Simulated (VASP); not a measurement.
TiNi, 2 atoms in the cell. Symmetry: Pm-3m, No. 221, cubic system. Conventional cell: a = 2.970 Å, b = 2.970 Å, c = 2.970 Å, α = 90.00°, β = 90.00°, γ = 90.00°. Ti (site symmetry m-3m) has 8 Ni at 2.57 Å as nearest neighbours. Around Ni (site symmetry m-3m) lie 8 Ti at 2.57 Å. The cell comes from a database or a generator and needn't be the stable form of this composition. The cell isn't the ideal one: relaxed again under DFT PBE+D3(BJ), scalar-relativistic, plane waves, PAW.

| Property | Result |
| --- | --- |
| Program | VASP 6.6.1 |
| Task | single point |
| Functional | PBE |
| Dispersion | D3(BJ) |
| Potentials or basis | VASP PAW PBE potentials, release 64 (Ti_sv, Ni) |
| Cutoff | 520 eV |
| k mesh | 14 × 14 × 14 |
| Occupations | gaussian, width 0.1 eV |
| Spin | no spin polarisation |
| Dipole correction | no |
| Further INCAR settings | ALGO = Normal; EDIFF = 1e-06; NBANDS = 18 |

Potentials or basis: VASP PAW PBE potentials, release 64 (Ti_sv, Ni).

Launch:

```sh
$ cat potpaw_PBE.64/Ti_sv/POTCAR potpaw_PBE.64/Ni/POTCAR > POTCAR
$ mpirun -np 1 vasp_std > vasp.out
```

Hardware: 1 thread of Intel(R) Xeon(R) 6975P-C (Granite Rapids), on a shared host.

Question: Estimate the wall time of this run.

Answer: Wall time 17 s on 1 thread of Intel(R) Xeon(R) 6975P-C (Granite Rapids), on a shared host, peak memory 0.19 GiB. Counts: scf iterations 14, k points 120.
